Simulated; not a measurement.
What does this script print? It uses an electronic-structure code, Python API.

`edit_rb2snhgte4.py`
```python
import dft
import pandas as pd

config = {
    "functional": "lda",
    "filling": "Fixed",
}

rb2snhgte4 = (
    dft.Lattice.from_parameters(8.766, 8.766, 7.353, alpha=90, beta=90, gamma=90)
    .space_group(121, hermann_mauguin="I-42m")
    .atom("Rb", (0.5, 0.0, 0.0))
    .atom("Sn", (0.0, 0.0, 0.5))
    .atom("Hg", (0.0, 0.0, 0.0))
    .atom("Te", (0.1711, 0.1711, 0.2586))
    .primitive()
)

base = rb2snhgte4.calculation()
base = base.functional(config["functional"])
base = base.occupations(config["filling"]).pseudopotentials("paw")
base = base.kpoints(4).band_table()
typed = base.input()
rows = []
for value in [2, 5, 10]:
    edited = typed.set(dft.key.scf.mixing.ndim, value)
    r = dft.Session.from_dict(edited).plan().execute().report
    rows.append((value, r["free_energy_ev"], r["n_iterations"], len(r["eigenvalues_ev"][0]) if "eigenvalues_ev" in r else 0))
print(pd.DataFrame(rows, columns=["history", "F eV", "iterations", "bands listed"]).round(4).to_string(index=False))
print(edited.to_yaml())
```

```console
$ python edit_rb2snhgte4.py
DeckWarning: basis.ecutwfc = 420 eV, auto-derived from the records' recommended cutoffs: set by Rb (normal level)
 history        F eV  iterations  bands listed
       2 -53056.7363           8            67
       5 -53056.7363           7            67
      10 -53056.7363           7            67
crystal:
  lattice:
    a: 8.766
    b: 8.766
    c: 7.353
    alpha: 90.0
    beta: 90.0
    gamma: 90.0
  space_group: 121
  setting:
    hermann_mauguin: I-42m
  atoms:
    - { symbol: Rb, position: [0.5, 0.0, 0.0] }
    - { symbol: Sn, position: [0.0, 0.0, 0.5] }
    - { symbol: Hg, position: [0.0, 0.0, 0.0] }
    - { symbol: Te, position: [0.1711, 0.1711, 0.2586] }
  reduce_to_primitive: true
kpoints:
  mp_grid:
    grid: [4, 4, 4]
hamiltonian:
  xc: lda
  pseudopotentials:
    kind: paw
scf:
  occupations:
    method: fixed
  mixing:
    ndim: 10
output:
  eigenvalues: true
```
(Warnings from the package without file and line, repeats left out.)

Absolute energies stand on the zero of these potentials, so only differences at equal settings mean something. A total without «per atom» is that of the whole cell that was run. Spin-orbit coupling, which matters for elements this heavy, is left out. The starting cell is as deposited in a crystallographic database; the results hold for this polymorph, which needn't be the stable one. Run time: 49 s on 1 thread of Arm Neoverse V2, on a shared host, peak memory 0.67 GiB.
